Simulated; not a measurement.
Predict the output of the script below (the DFT code, driven from Python).

Input file `ba2znn2.cif`:
```cif
data_Ba2ZnN2
_cell_length_a 7.157360
_cell_length_b 7.157360
_cell_length_c 7.157360
_cell_angle_alpha 146.27797
_cell_angle_beta 146.27797
_cell_angle_gamma 48.43406
_symmetry_space_group_name_H-M 'P 1'
_symmetry_Int_Tables_number 1
loop_
_symmetry_equiv_pos_as_xyz
'x, y, z'
loop_
_atom_site_label
_atom_site_type_symbol
_atom_site_fract_x
_atom_site_fract_y
_atom_site_fract_z
Ba1 Ba    0.344300    0.344300    0.000000
Ba2 Ba    0.655700    0.655700    0.000000
Zn3 Zn    0.000000    0.000000    0.000000
N4 N    0.141100    0.141100    0.000000
N5 N    0.858900    0.858900    0.000000
```

`plus_u_ba2znn2.py`
```python
"""DFT+U scan for Ba2ZnN2."""

import warnings

import dft as az
from ase.io import read
import numpy as np

MESH = (4, 4, 4)
EXTRA_BANDS = 4
BETA = 0.6
OCCUPATIONS = "fixed"
FUNCTIONAL = "LDA"


def count_gap(report):
    # lowest empty less highest filled band, counting bands; zero where they overlap
    return max(report.get("gap_by_band_count_ev") or 0.0, 0.0)

warnings.simplefilter("ignore", az.DeckWarning)

atoms = read("ba2znn2.cif")
system = az.Crystal.from_ase(atoms)

base = system.calculation()
base = base.kpoints(*MESH, center="gamma")
base = base.scf(extra_bands=EXTRA_BANDS).mixing("msr1", ndim=8, beta=BETA)
base = base.occupations(OCCUPATIONS)
base = base.accuracy("low").functional(FUNCTIONAL)
base = base.band_table()
rows = []
for u in [0.0, 1.5, 3.0, 4.5, 6.0]:
    rep = base.hubbard("Zn", "d", u_eff=u).run().report
    shell = rep["hubbard"]["n_scf"]
    rows.append((u, count_gap(rep), sum(shell) / len(shell), rep["n_iterations"]))
print("      U_eff eV  gap by band count eV  Zn d occupation (projector)      iterations")
for row in rows:
    print(f"{str(row[0]):>14s}  {row[1]:20.3f}  {row[2]:27.4f}  {row[3]:14d}")
```

`python plus_u_ba2znn2.py` gives:
```text
      U_eff eV  gap by band count eV  Zn d occupation (projector)      iterations
           0.0                 0.474                       9.8765              10
           1.5                 0.485                       9.8870              10
           3.0                 0.495                       9.8965              10
           4.5                 0.504                       9.9050              10
           6.0                 0.511                       9.9127              10
```

From U = 0 to 6 eV the gap on the mesh goes from 0.47 eV to 0.51 eV.

Semilocal gaps usually lie well under measured ones. U, its shell and the double counting are chosen to explore, and aren't derived for this compound. With fixed filling the reported Fermi level is the top filled level among the k-points of the SCF. A Hubbard U without spin forces both spins into the same orbitals, which can open a gap or pick a state that a spin-polarised run wouldn't. The starting cell is as deposited in a crystallographic database; the results hold for this polymorph, which needn't be the stable one. Levels are Kohn-Sham eigenvalues on this mesh, without spin-orbit coupling. Shell occupations and the effect of U depend on the projectors; a run with no .spin step is spin-unpolarised, and each U may end in a state that isn't the lowest. Finished in 18 s on 1 thread of Arm Neoverse V2 (shared host), peak memory 0.49 GiB.
